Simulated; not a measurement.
# Comparing deformations in AlCo

Theory: DFT PBE, scalar-relativistic, plane waves, PAW. The runs took a 420 eV cutoff, a Γ-centred 22×22×22 mesh and Gaussian smearing (0.15 eV). No spin polarisation. A magnetic state may lie lower. Energies are free energies at this smearing, counted from the undisturbed cell; pressure is positive in compression.

The undisturbed cell (relaxed at this level; it needn't be the usual structure):

```yaml
crystal:
  lattice:
    - [2.85190, 0.00000, 0.00000]
    - [0.00000, 2.85190, 0.00000]
    - [0.00000, 0.00000, 2.85190]
  atoms:
    - { symbol: Al, position: [0.00000, 0.00000, 0.00000] }
    - { symbol: Co, position: [0.50000, 0.50000, 0.50000] }
```

The cell is strained by ε times a Voigt pattern (xx, yy, zz, yz, xz, xy; engineering shear) with fractional coordinates fixed. τ = (1/V0) dE/dε comes from the stress tensor. Of each scan, only the three points used here are listed.

| pattern | ε | τ (GPa) |
| --- | --- | --- |
| (1, 0, 0, 0, 0, 0) | -0.0250 | -8.27 |
| (1, 0, 0, 0, 0, 0) | 0.0000 | -0.03 |
| (1, 0, 0, 0, 0, 0) | 0.0250 | 6.11 |
| (1, 1, 0, 0, 0, 0) | -0.0150 | -13.14 |
| (1, 1, 0, 0, 0, 0) | 0.0000 | -0.07 |
| (1, 1, 0, 0, 0, 0) | 0.0150 | 11.60 |

Problem. Which constants do the scans give, and which deformation costs least for the same size of strain tensor?

Solution. The slope dτ/dε at zero (parabola through three points) is pᵀCp: (1, 0, 0, 0, 0, 0) gives C11 = 288 GPa; (1, 1, 0, 0, 0, 0) gives 2(C11 + C12) = 824 GPa. The size of the strain tensor, ε:ε, is ε² times 1.0, 2.0. Per unit of it the stiffnesses are 288, 412 GPa, so (1, 0, 0, 0, 0, 0) is the softest of these: at ε:ε = (1 %)² the quadratic term costs 1.04 meV/atom against 1.49 for the stiffest. These are clamped-ion values.

Problem. What else follows for this cubic crystal?

Solution. From the unrounded slopes C11 = 287.5 and C12 = 124.7 GPa, so B = (C11 + 2 C12)/3 = 179 GPa and the Poisson ratio for a pull along a cube edge is C12/(C11 + C12) = 0.30.

In a metal these slopes depend on the k mesh and the smearing.

Cost: 19 runs of about 5.3 core-minutes in all, on Arm Neoverse V1 (shared hosts).